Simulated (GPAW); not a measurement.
MgB2:

```
Mg B
1.0
     3.08500    0.00000    0.00000
    -1.54250    2.67169    0.00000
     0.00000    0.00000    3.52300
Mg B
1 2
Direct
  0.00000 0.00000 0.00000
  0.66667 0.33333 0.50000
  0.33333 0.66667 0.50000
```

| Quantity | Value |
| --- | --- |
| Program | GPAW 26.7.0 |
| Task | relaxation of cell and atoms |
| Functional | PBEsol |
| Dispersion | D3(BJ)+ATM |
| Potentials or basis | PAW data sets generated in the run's folder for this functional |
| Cutoff | 800 eV |
| Basis | pw |
| k mesh | 7 × 7 × 6 |
| Occupations | fermi-dirac, width 0.05 eV |
| Spin | no spin polarisation |

At the start: pressure -6.5 GPa; volume 9.68 Å³/atom.

Problem. How do energy, volume and symmetry change on relaxing?

Solution. Over 7 steps the energy falls by 8.0 meV/atom and the volume is 9.28 Å³/atom (-4.1 %); space group P6/mmm (No. 191, to 0.05 Å).

The path:
```
step  energy change (eV)  largest force (eV/Å)  pressure (GPa)  volume (Å³)
   1              0.0000                0.0000           -6.46        29.04
   2             -0.0061                0.0000           -5.65        28.88
   3             -0.0237                0.0000            0.10        27.84
   4             -0.0238                0.0000           -0.10        27.87
   5             -0.0239                0.0000           -0.26        27.89
   6             -0.0240                0.0000           -0.30        27.88
   7             -0.0240                0.0000           -0.15        27.85
```

Final structure:
```cif
data_structure
_symmetry_space_group_name_H-M 'P 1'
_symmetry_Int_Tables_number 1
_cell_length_a 3.0427
_cell_length_b 3.0427
_cell_length_c 3.4731
_cell_angle_alpha 90.000
_cell_angle_beta 90.000
_cell_angle_gamma 120.000
_cell_volume 27.85
loop_
_atom_site_label
_atom_site_type_symbol
_atom_site_fract_x
_atom_site_fract_y
_atom_site_fract_z
_atom_site_occupancy
Mg1 Mg 0.00000 0.00000 0.00000 1
B1 B 0.66667 0.33333 0.50000 1
B2 B 0.33333 0.66667 0.50000 1
```

Caveat: the real-space grid changes only in steps as the cell moves; pairwise dispersion overbinds metals, which lowers pressure and volume.

Cost: the GPAW run behind this (3 atoms in its input) took 2.9 min (wall time) on one thread of Intel Xeon at 2.5 GHz (Skylake/Cascade Lake). The host was shared with other jobs, which can slow a run.
